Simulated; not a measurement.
The cell is a 6-atom cell of BiOI started from a crystallographic database; cell and atoms were relaxed with r2SCAN+rVV10. Space group P4/nmm (No. 129), tetragonal; a = 3.991 Å, c = 9.233 Å in the conventional setting, 24.51 Å³ an atom. Bi has 4 O at 2.34 Å and 4 I at 3.37 Å; I has 4 Bi at 3.37 Å; O has 4 Bi at 2.34 Å.

```cif
data_structure
_symmetry_space_group_name_H-M 'P4/nmm:1'
_symmetry_Int_Tables_number 129
_cell_length_a 3.9909
_cell_length_b 3.9909
_cell_length_c 9.2328
_cell_angle_alpha 90.000
_cell_angle_beta 90.000
_cell_angle_gamma 90.000
_cell_volume 147.05
loop_
_atom_site_label
_atom_site_type_symbol
_atom_site_symmetry_multiplicity
_atom_site_Wyckoff_symbol
_atom_site_fract_x
_atom_site_fract_y
_atom_site_fract_z
_atom_site_occupancy
Bi1 Bi 2 c 0.00000 0.50000 0.13192 1
I1 I 2 c 0.00000 0.50000 0.66874 1
O1 O 2 a 0.00000 0.00000 0.00000 1
```

3 runs of a plane-wave code on this cell differ in the functional (and in the settings that go with it). Levels are in eV from each run's valence top; v1 is the last filled band, c1 the first empty one.

Run A, mean stress -2.5 GPa (compression positive):

| point | v2 | v1 | c1 | c2 |
| --- | --- | --- | --- | --- |
| Γ | -0.59 | -0.59 | 1.42 | 2.52 |
| X | -0.04 | -0.04 | 3.80 | 3.80 |
| M | -0.88 | -0.88 | 2.19 | 2.19 |
| Z | -0.27 | -0.27 | 1.44 | 1.92 |

Run B, mean stress +0.2 GPa (compression positive):

| point | v2 | v1 | c1 | c2 |
| --- | --- | --- | --- | --- |
| Γ | -0.62 | -0.62 | 3.03 | 4.18 |
| X | -0.04 | -0.04 | 5.55 | 5.55 |
| M | -0.97 | -0.97 | 3.78 | 3.78 |
| Z | -0.30 | -0.30 | 3.00 | 3.63 |

Run C, mean stress +3.0 GPa (compression positive):

| point | v2 | v1 | c1 | c2 |
| --- | --- | --- | --- | --- |
| Γ | -0.68 | -0.68 | 8.20 | 9.32 |
| X | -0.05 | -0.05 | 10.95 | 10.95 |
| M | -1.23 | -1.23 | 8.84 | 8.84 |
| Z | -0.39 | -0.17 | 8.06 | 8.86 |

**Question.** Match the runs to LDA, PBE0, Hartree-Fock.

**Answer.** A is LDA, B is PBE0, C is Hartree-Fock. In order of the gap: LDA 1.41, PBE0 3.00, Hartree-Fock 8.06 eV.

The values are computed, spin-unpolarised, and not measurements.

Spin-orbit coupling is left out; in compounds of Pb, Bi, Tl or Hg it can lower a gap by up to about 1 eV, split its edges or invert the bands.

The stress of a hybrid is loosely converged in these runs.

The meshes of the hybrids are coarse, so their gaps aren't converged to the digits shown.

Timing: 6 timed runs behind this (inputs of 6 atoms) needed 6.7 s to 1.7 min of wall time each (median 54 s), on 2 threads of AMD EPYC 7R13 (Zen 3), plus one NVIDIA H100 GPU for 2 of the runs. Of these: LDA single point, 6.7 s on 2 threads; PBE band structure, 12 s on 2 threads; PBE0 single point, 84 s on one NVIDIA H100 GPU, with 2 threads; r2SCAN+rVV10 relaxation, 1.7 min on 2 threads. Launch command of the longest: `dft run input.yaml --threads 2 --pin off --max-ram 29491MiB --backend cpu --events-out ev --progress --plain --runs-dir out`. Each time covers all that its run computed. The hosts were shared, so the times are rough. The program was a development build.
